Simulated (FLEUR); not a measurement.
Runs of FLEUR MaX-R8.1 (later development tree) on FeSi2 (Linzhiite). Symmetry: P4/mmm, No. 123, tetragonal system. Conventional cell: a = 2.684 Å, b = 2.684 Å, c = 5.128 Å, α = 90.00°, β = 90.00°, γ = 90.00°. Around Fe (site symmetry 4/mmm) lie 8 Si at 2.35 Å and 4 Fe at 2.68 Å. Si (site symmetry 4mm) has 4 Fe at 2.35 Å and 5 Si at 2.36 to 2.68 Å as nearest neighbours. 

```tsv
level	U	gap on the mesh (eV)	moment (μB)
PBEsol+U	Fe d U = 5 eV	none	1.70
PBEsol+U	Fe d U = 6 eV	none	1.87
LDA+U	Fe d U = 5 eV	none	(b)
LDA+U	Fe d U = 8 eV	none	(a)
PBEsol+U	Fe d U = 4 eV	none	1.52
```

Alike in all rows: task single point; potentials or basis all-electron, FLAPW; spin collinear, ferromagnetic start; cell as given; k mesh 8 × 8 × 4; smearing fermi-dirac 0.05 eV; kmax 5.13 1/bohr.

**Question.** Fill in the values left out.

**Answer.** (a) 2.16; (b) 1.62.

Caveats: the U is typed as a test and isn't derived for this compound.

A gap of «none» marks a metal or a gap under the smearing width.

Runs at the PBE level aren't shown here.

Wall times with 3 atoms in the input: PBEsol+U single point (3 runs), 5.4 to 6 min each; LDA+U single point (2 runs), 5.8 to 6.1 min each. They ran on one thread of Arm Neoverse V2. Launch command: `inpgen -f crystal.txt -profile fastHighL; fleur_MPI`. This isn't a like-for-like benchmark. The hosts were shared with other jobs.
